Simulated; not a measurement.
# Which way does MgO + HgSe ⇌ MgSe + HgO run?

Plane-wave DFT with scalar-relativistic PAW potentials, cutoff 420 eV, Γ-centred meshes chosen by cell and gap, Gaussian smearing with energies taken to zero width. Every cell was relaxed (cell and atoms) in a run of its own, within the symmetry of its start. Functional: PBE.

Total energies hold large constants for each element; a whole number of eV per atom of each element is taken off below, which cancels in a balanced reaction.

```tsv
compound	lowest structure computed	structures tried	V (Å³/atom)	gap on mesh (eV)	E (eV per formula unit, common shift removed)
MgO	Fm-3m	7	9.62	4.46	-5.1390
HgSe	F-43m	4	30.66	0.00	-0.9596
MgSe	P6_3mc	5	26.92	2.56	-2.4025
HgO	P3_221	7	18.91	1.62	-1.0426
```

Q: Work out the reaction energy at 0 K.

A: ΔE = E(MgSe) + E(HgO) − E(MgO) − E(HgSe) = 2.654 eV, or 256 kJ per mole of reaction (663 meV/atom). The left side is lower: Mg takes O and Hg takes Se. Pauling's electronegativities (Mg 1.31, Hg 2.0; O 3.44, Se 2.55) would pair Mg with O, the most ionic bond; the result follows that. All four are computed as solids; where they are solids at ordinary conditions entropy changes little. A lower structure that wasn't tried would shift the value, and mixed crystals may lie lower than either side. This functional puts MgSe lowest in P6_3mc, which isn't its usual phase at room temperature. This functional puts HgO lowest in P3_221, which isn't its usual phase at room temperature.

Spin-orbit coupling is left out, which matters for the bands of heavy elements. Each cell of HgO holds chains, and where no dispersion correction was added their binding is poorly described.

Cost: 4 timed runs behind this (PBE cell relaxation; inputs of 2 to 6 atoms) took 6.3 to 96 s of wall time each, on 1 to 4 threads of various AMD EPYC, Arm Neoverse and Intel Xeon processors. Launch command of the longest: `dft run input.yaml --threads 1 --pin off --max-ram 2560MiB --backend cpu --events-out ev --progress --plain --runs-dir out`. The hosts were shared, so the times are rough. The program was a development build.
